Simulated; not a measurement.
Theory: DFT PBE, scalar-relativistic, plane waves, PAW.

Plane waves to 420 eV, a k mesh through Γ of 6×6×6 on the computed 5-atom cell and Gaussian smearing (0.02 eV); no spin polarisation.

Structure with the computed forces (eV/Å) in the last three columns:

```xyz
5
Lattice="3.7225 -3.8850 0.1246 3.7225 3.8850 0.1246 0.0757 0.0000 5.1935" Properties=species:S:1:pos:R:3:forces:R:3 pbc="T T T" pressure_GPa=-0.28
Tl    7.8328    0.0000    5.6653   -0.0020    0.0000    0.0350
Ge    3.5451    0.0000    2.7625    0.0930    0.0000    0.1140
Cl    1.8486    1.9704    2.7272    0.0350   -0.2440   -0.0780
Cl    3.7307    0.0000    5.2484   -0.1610    0.0000    0.0070
Cl    1.8486   -1.9704    2.7272    0.0350    0.2440   -0.0780
```

Stress tensor (GPa, compression positive):

```
-0.23  0.00 -0.35
 0.00 -1.38  0.00
-0.35  0.00  0.77
```

Spin–orbit coupling is left out, which can shift energies with elements as heavy as these.

Run time: the PBE single point behind this (5 atoms in its input) needed 23 s of wall time on one thread (processor not recorded). The program was a development build.
